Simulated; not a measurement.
**Phonons of TlF**

The computed numbers are results of r²SCAN, scalar-relativistic (no spin polarisation) in a plane-wave PAW code at 500 eV, Gaussian smearing of 0.05 eV. The datasets are the program's generated set soft_2.

```xyz
4
Lattice="3.6980 0.0000 0.0000 0.0000 3.6980 0.0000 0.0000 0.0000 6.2892" Properties=species:S:1:pos:R:3 pbc="T T T"
Tl    1.8490    0.0000    1.5837
Tl    0.0000    1.8490    4.7054
F     1.8490    0.0000    5.4484
F     0.0000    1.8490    0.8407
```

The chain of runs began from a cell as deposited in COD, expanded in volume.

Force constants come from finite displacements in a 2×2×1 supercell (the unit cell's 6×6×4 k-mesh, folded to it); the long-range dipole term is not included. Points in reciprocal vectors of this cell: Γ = (0.000, 0.000, 0.000), X = (0.000, 0.500, 0.000), M = (0.500, 0.500, 0.000), Z = (0.000, 0.000, 0.500), R = (0.000, 0.500, 0.500), A = (0.500, 0.500, 0.500).

The supercell isn't repeated along every axis, so wave vectors with a part along such an axis can't be had from it and are left out, and thermodynamic sums miss that dispersion.

Q: Is the structure dynamically stable along this path, and where does the spectrum end?

A: No: a branch is imaginary, down to 37i cm⁻¹ at M. The highest frequency is 233 cm⁻¹, between Γ and X. Points that don't fit the supercell are interpolated. The crystal has a gap, so without the dipole term Γ lacks its LO–TO splitting and the top of the spectrum may be off.

Frequencies at the named points (cm⁻¹, imaginary ones negative):
```
point                                   ω (cm⁻¹)
    Γ       0 0 0 34 34 73 73 95 133 133 219 232
    X  22 22 48 48 87 87 160 160 167 167 233 233
    M  -37 -37 57 57 58 58 63 63 138 138 211 211
```

The compound is known in this structure, so the unstable mode may be the calculation's: soft modes are sensitive to the volume, the k-mesh, the supercell and spin–orbit coupling, and real crystals can be held by temperature.

Cost: 110 s on 4 threads of Arm Neoverse V2 (shared host), peak memory 2.9 GiB.

These numbers lack spin–orbit coupling. The structure is layered, and this functional has no dispersion term, so the layers' spacing is poorly fixed, often too long, and so is what hangs on it.
